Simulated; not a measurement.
# From a trial cell to the properties of GeP

Computed with an electronic-structure code (plane waves, PAW, 420 eV cutoff): PBEsol, scalar-relativistic, no spin polarisation, Γ-centred 12×12×12 mesh, 0.05 eV Gaussian smearing; PAW files: the program's generated set soft_2.

The chain of runs began from a cell as deposited in COD, expanded in volume.

Starting cell:

```
Ge P
1.0
    -1.77789    1.77789    2.79977
     1.77789   -1.77789    2.79977
     1.77789    1.77789   -2.79977
Ge P
1 1
Direct
  0.00000 0.00000 0.00000
  0.42700 0.42700 0.00000
```

The steps in volume:

| run | level | k-mesh | kind | V (Å³/atom) | P (GPa) | E − E(final) (meV/atom) | gap on the mesh (eV) |
| --- | --- | --- | --- | --- | --- | --- | --- |
| 1 | PBEsol | 12×12×12 | cell and atoms relaxed | 17.44 | 0.0 | 0.0 | metal |

The cell is relaxed to zero pressure at this level.

The final structure (symmetry read at 0.01 Å). It takes space group I4mm (No. 107, tetragonal). The conventional cell has a = 3.526 Å, b = 3.526 Å, c = 5.612 Å, α = 90.00°, β = 90.00°, γ = 90.00°. Ge (site symmetry 4mm) has 5 P at 2.38 to 2.53 Å as nearest neighbours. P (site symmetry 4mm) is surrounded by 5 Ge at 2.38 to 2.53 Å. (Neighbours are counted to 15 % beyond the shortest distance.)

```
atom  site  symmetry       x       y       z
  Ge    2a       4mm  0.0000  0.0000  0.0011
   P    2a       4mm  0.0000  0.0000  0.4259
```

At the final geometry the gap, band path included, is zero (metallic). The equation of state gives B0 = 81 GPa. Against the elements' standard states, run alike and uncorrected, the formation energy is -0.02 eV/atom. The runs in the table took roughly 1.1 core-minutes.

**Reading the result.**

The calculation's cell holds 19 valence electrons, an odd number. Without magnetic order each band takes two, so one stays part-filled and the crystal must be a metal.

Spin polarisation wasn't tried.
